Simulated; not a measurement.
## CrAgSe$_{2}$: converged, but where?

We look at CrAgSe$_{2}$: the coordinates of a database entry, unrelaxed (space group R3m, primitive cell doubled), with 8 atoms per cell. Forces or pressure are large there, so the entry is far from the computed equilibrium and may be faulty or of a sample under other conditions. Source: COD entry 1534300; the sample's temperature and pressure aren't taken into account, and it need not be the stable phase.

These are results of DFT, r2SCAN, PAW, plane waves, scalar-relativistic, not measurements.

```yaml
crystal:
  lattice:
    - [-1.8409988, -1.06290115, -7.07667]
    - [1.8409988, 1.06290115, -14.15334]
    - [1.8409988, -3.18870346, 0.0]
  atoms:
    - { symbol: Ag, position: [0.852, 0.852, 0.0] }
    - { symbol: Ag, position: [0.852, 0.352, 0.5] }
    - { symbol: Cr, position: [0.0, 0.0, 0.0], spin: 3.0 }
    - { symbol: Cr, position: [0.0, 0.5, 0.5], spin: -3.0 }
    - { symbol: Se, position: [0.736, 0.736, 0.0] }
    - { symbol: Se, position: [0.736, 0.236, 0.5] }
    - { symbol: Se, position: [0.275, 0.775, 0.5] }
    - { symbol: Se, position: [0.275, 0.275, 0.0] }
magnetization:
  spin_polarized: true
hamiltonian:
  xc: r2scan
  pseudopotentials: { kind: paw }
basis:
  ecutwfc: 500
kpoints:
  mp_grid: { grid: [5, 3, 5] }
scf:
  occupations: { method: fermi_dirac, width: 0.03 }
  lower_state_search: "off"
output:
  forces: true
  stress: true
```

Wall time and machine: 82 s on 2 threads of x86-64 server CPU, with other jobs on the host, peak memory 1.2 GiB.

The end of the output:

```
SCF converged after 14 iterations
Magnetization: 0.0000 μB (65.0000 up, 65.0000 down)
Absolute magnetization: 6.7360 μB (∫|ρ↑−ρ↓|, with the PAW one-centre terms)
Spin contamination: 3.1267 ħ² per cell (⟨S²⟩ above its minimum at these occupations)
Per-site moments (μB) at R_I (Å): [(0.0090, 1.0158), (-0.0090, 1.0158), (2.7729, 1.0148), (-2.7729, 1.0148), (0.0285, 1.0158), (-0.0285, 1.0158), (-0.0200, 1.0148), (0.0200, 1.0148)]
Free energy (F): -43889.996202 eV
Harris-Foulkes:  -43889.996202 eV  (|F-HF|=2.25e-8)
Internal energy: -43889.996201 eV  (E = F + TS)
E sigma→0 (E₀):  -43889.996202 eV
Entropy (-TS):   -0.000001 eV (-0.000 meV/atom)
Fermi energy:    11.066818 eV
--- Forces (eV/Å), atoms counted from 1 ---
  atom   1  Ag    -0.01122556    -0.00648108    -0.40073211
  atom   2  Ag    -0.01122562    -0.00648111    -0.40073199
  atom   3  Cr    -0.03255700    -0.01879680    -1.87303118
  atom   4  Cr    -0.03255708    -0.01879684    -1.87303123
  atom   5  Se    -0.00841027    -0.00485567     0.94721105
  atom   6  Se    -0.00841000    -0.00485552     0.94721099
  atom   7  Se     0.05220872     0.03014272     1.32655087
  atom   8  Se     0.05220890     0.03014282     1.32655073
--- Stress (GPa, compression-positive) ---
        1.548107      -0.285707       0.132008
       -0.285707       1.878013       0.076215
        0.132010       0.076216       2.434231
  P = ⅓ Tr σ = 1.9535 GPa (19.535 kbar)
```

Gaps of semilocal functionals run low against measured ones.

Site moments are taken inside atomic spheres and don't add up to the total.

Task: The run converged. Is this the lowest state of the cell, and if not, what lies lower and how is it reached?

Result: No. A state 10.3 meV/atom (0.082 eV per cell) lower exists in this cell: ferromagnetic, site moments Cr3 2.85, Cr4 2.85 μB, total 6.00 μB per cell, a gap of 0.58 eV on the k-mesh. It was reached from: parallel moments, default search for lower states [Cr3 3.00, Cr4 3.00 μB]; the moments in brackets, symmetry off, default search [Cr3 1.95, Cr4 1.95 μB]. The wrong state matters: forces differ by up to 0.10 eV/Å (largest force 1.89 there, 1.87 eV/Å here). This multiple of the primitive cell fits some opposed orders; other multiples fit others. The order of the states may change once the cell relaxes. “Lowest” means lowest among the runs made in this cell.
